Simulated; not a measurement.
# Zone-centre phonons of BN: input and output

Method: DFT PBEsol, scalar-relativistic, plane waves, PAW.

Launched with:
```bash
dft run input.yaml --threads 1 --pin off --max-ram 3072MiB --backend cpu --events-out ev --progress --plain --runs-dir out
```

Input (bare energies are in eV):
```yaml
crystal:
  lattice:
    - [0.0, 3.5696232217, 2.1677973122]
    - [1.2524391564, 0.0, 2.1677973122]
    - [1.2524391564, 3.5696232217, 0.0]
  atoms:
    - { symbol: B, position: [6.55587e-05, 6.55587e-05, 0.9999344413] }
    - { symbol: "N", position: [0.6666344313, 0.6666344313, 0.3333655687] }
basis:
  ecutwfc: 420
kpoints:
  mp_grid: { grid: [12, 12, 12] }
hamiltonian:
  xc: pbesol
scf:
  occupations: { method: fixed }
output:
  eigenvalues: true
phonons:
  method: dfpt
  dielectric: true
  rigid_motions: translations
  eigenvectors: true
```

The end of the output:
```
--- Phonons (Γ-DFPT): 6 representative perturbations + reference, on 868 of 1728 k-points (Σ response iterations 18) ---
  k mesh reduced under 1 symmetry operation, with k and −k counted as one. Each operation leaves every solved perturbation unchanged. A smaller set is not considered because the run solves the response ...
  ASR residual: 6.405e-4 → 0.000e0 eV/Å²; symmetrization residual: 1.037e-6 eV/Å²
  ASR residual per site (eV/Å²): 1.34e-4 6.40e-4
  Γ frequencies (cm⁻¹): 0.00 0.00 0.00 759.70 1362.82 1363.05
  ε∞ (high-frequency dielectric tensor):
        4.567288    -0.000000     0.000000
       -0.000000     2.418084     0.000000
        0.000000     0.000000     4.583368
  ε⁰ (static dielectric tensor: ions relaxed, cell fixed):
        6.209266    -0.000000    -0.000000
       -0.000000     2.677349     0.000000
       -0.000000     0.000000     6.222682
  ε⁰ − ε∞ (ionic part):
        1.641978    -0.000000    -0.000000
       -0.000000     0.259265     0.000000
       -0.000000     0.000000     1.639314
  softest optical mode at Γ: 759.70 cm⁻¹; the repairs (sum rule, projections) moved no ω² at Γ by more than (3.55 cm⁻¹)²
  Born effective charges Z* (e; rows j = field, columns β = displacement):
    site 0:
         2.70775   -0.00000   -0.00000
        -0.00000    0.59969    0.00000
        -0.00000    0.00000    2.70509
    site 1:
        -2.70775    0.00000    0.00000
         0.00000   -0.59969   -0.00000
         0.00000   -0.00000   -2.70509
  Z* charge neutrality: 1.449e-5 e pre-enforcement
  k-mesh period / interband length: 30.0 Å / 1.44 Å = 20.86 at k = (0.0000, -0.5000, -0.5000), direct gap 5.242 eV — 14 or more, which is no proof of convergence
  optical modes at Γ without the LO–TO term, one row a degenerate level:
      ω (cm⁻¹) modes IR ((D/Å)²/amu)
        759.70      1             1.3599
       1362.82      1            27.6697
       1363.05      1            27.7242
  optical modes at Γ + LO–TO along q̂ = [1.0000, 0.0000, 0.0000]:
      ω (cm⁻¹) modes IR ((D/Å)²/amu)
        759.70      1             1.3599
       1362.82      1            27.6697
       1589.29      1            27.7242
  optical modes at Γ + LO–TO along q̂ = [0.0000, 1.0000, 0.0000]:
      ω (cm⁻¹) modes IR ((D/Å)²/amu)
        799.39      1             1.3599
       1362.82      1            27.6697
       1363.05      1            27.7242
  optical modes at Γ + LO–TO along q̂ = [0.0000, 0.0000, 1.0000]:
      ω (cm⁻¹) modes IR ((D/Å)²/amu)
        759.70      1             1.3599
       1363.05      1            27.7242
       1587.94      1            27.6697
```

Time: 4.3 min on 1 thread of Intel(R) Xeon(R) Processor @ 2.50GHz (Skylake/Cascade Lake) (shared host), peak memory 0.76 GiB.

The crystal is built of layers and no dispersion correction was added, so the binding between them is poorly described, and with it their spacing and whatever depends on it.

This form isn't the usual stable structure of the compound.